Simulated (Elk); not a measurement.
Crystal: Si.

```
Si
1.0
     0.00000    2.72185    2.72185
     2.72185    0.00000    2.72185
     2.72185    2.72185    0.00000
Si
2
Direct
  0.50000 0.50000 0.50000
  0.75000 0.75000 0.75000
```

Base run:

| Item | Value |
| --- | --- |
| Program | Elk 11.2.3 (patched build) |
| Functional | LDA |
| Potentials or basis | APW+lo |
| rgkmax | 8 |
| k mesh | 8 × 8 × 8 |
| Occupations | fermi-dirac, width 0.05 eV |
| Spin | no spin polarisation |

Its results: band gap on the k mesh 0.53 eV, indirect (least direct gap 2.53 eV).

**Question.** The run is repeated on the same cell with these changes: functional from LDA to TB-mBJ. What comes out?

**Answer.** Band gap on the k mesh 1.29 eV, indirect (least direct gap 3.22 eV).

Caveats: this is a model potential without an energy functional, so only levels have meaning (some runs).

A k mesh can miss the band edges.

Not every run made on this cell is shown here.

Wall time of the runs with 2 atoms in the input: LDA band structure, 6 s; TB-mBJ band structure, 18 s. They ran on 4 threads of Arm Neoverse V1. Launch command: `OMP_NUM_THREADS=4 elk`. The times give a sense of scale, and aren't a controlled comparison. The hosts were shared with other jobs.
